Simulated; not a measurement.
Here is a calculation.

input.yaml

```yaml
crystal:
  lattice:
    - [0.0, 2.904612, 2.904612]
    - [2.904612, 0.0, 2.904612]
    - [2.904612, 2.904612, 0.0]
  atoms:
    - { symbol: Hg, position: [0.0, 0.0, 0.0] }
    - { symbol: Se, position: [0.5, 0.5, 0.5] }
hamiltonian:
  xc: revpbe
  pseudopotentials: { kind: paw }
  dispersion: d3bj
kpoints:
  mp_grid: { grid: [8, 8, 8] }
scf:
  occupations: { method: fermi_dirac, width: 0.05 }
output:
  forces: true
  stress: true
  eigenvalues: true
relax:
  f_tol: 0.01
  max_steps: 40
  cell: { stress_tol: 0.05 }
```

Potentials or basis: built-in PAW.

Launch:

```sh
$ dft run input.yaml --threads 2 --pin off --max-ram 5632MiB --backend cpu --events-out ev --progress --plain --runs-dir out
```

Problem. Estimate the band gap on the k mesh.

Solution. None (metal or under the smearing width).

Problem. Estimate the space group after relaxing (to 0.05 Å).

Solution. Fm-3m (No. 225).

Final structure:
```
Hg Se
1.0
     0.00000    2.84000    2.84000
     2.84000    0.00000    2.84000
     2.84000    2.84000    0.00000
Hg Se
1 1
Direct
  0.00000 0.00000 0.00000
  0.50000 0.50000 0.50000
```

 The run has no spin-orbit coupling, so splittings on Hg are missing.

Time and hardware: the revPBE+D3(BJ) cell relaxation behind this (2 atoms in its input) took 5.7 s of wall time on 2 threads of Arm Neoverse V1, with a peak memory of 0.34 GiB. The host was shared, so the time is rough. The program was a development build.
